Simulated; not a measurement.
A plane-wave DFT run (scalar-relativistic PAW potentials unless the input names others): input and command.

```yaml
crystal:
  lattice:
    - [-1.6736288961, 1.6736288961, 1.5397385844]
    - [1.6736288961, -1.6736288961, 1.5397385844]
    - [1.6736288961, 1.6736288961, -1.5397385844]
  atoms:
    - { symbol: Ti, position: [0.0, 0.0, 0.0] }
basis:
  ecutwfc: 420
kpoints:
  mp_grid: { grid: [28, 28, 28] }
hamiltonian:
  xc: pbe
  hubbard: { sites: [{ species: Ti, l: f, u_eff: 30.0 }] }
scf:
  occupations: { method: gaussian, width: 0.15 }
  max_iter: 60
output:
  forces: true
  eigenvalues: true
  stress: true
```

```bash
dft run input.yaml --threads 1 --pin off --max-ram 2560MiB --backend cpu --events-out ev --progress --plain --runs-dir out
```

Task: What will the program do with this input?

Result: The program refuses it, because of a U on a shell that isn't there (hamiltonian.hubbard: not typed → {"sites": [{"species": "Ti", "l": "f", "u_eff": 30.0}]}). Without that key it is accepted.

Abridged log:
```
Error: inconsistent input (hamiltonian.hubbard.sites[].l, hamiltonian.hubbard.sites[].shell): the file of Ti doesn't list 4f, and it can't be added: PBE doesn't bind the shell 4f of the free atom, whose level lies at +1.05 eV. Type an atom or ion with it (hamiltonian.pseudopotentials.projection_atoms), take another file or name another shell
```